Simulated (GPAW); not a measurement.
Runs of GPAW 26.7.0 on Fe. The structure is cubic, space group Im-3m (No. 229). The conventional cell has a = 2.886 Å, b = 2.886 Å, c = 2.886 Å, α = 90.00°, β = 90.00°, γ = 90.00°. Around Fe (site symmetry m-3m) lie 8 Fe at 2.50 Å. 

```tsv
cell	target pressure	gap on the mesh (eV)	pressure (GPa)	moment (μB)
relaxed to 5 GPa	5 GPa	none	4.8	2.04
relaxed	-	none	-0.2	2.07
relaxed to 2 GPa	2 GPa	none	1.9	(b)
relaxed to 10 GPa	10 GPa	none	10.0	2.01
relaxed to 30 GPa	30 GPa	none	29.9	(a)
```

Alike in all rows: task relaxation of cell and atoms; level PBEsol; potentials or basis PAW data sets generated in the run's folder for this functional, pw; spin collinear, ferromagnetic start; k mesh 13 × 13 × 13; cutoff (eV) 600; smearing fermi-dirac 0.05 eV.

**Question.** Estimate the missing entries.

**Answer.** (a) 1.97; (b) 2.06.

Caveats: each step starts from the last one's moments, so a moment once lost doesn't come back; the real-space grid changes only in steps as the cell moves.

A gap of «none» marks a metal or a gap under the smearing width.

Timing: 5 timed runs behind this (PBEsol cell relaxation) took 76 to 87 s of wall time each (median 78 s), on one thread of Arm Neoverse V1. The hosts were shared with other jobs, which can slow a run.
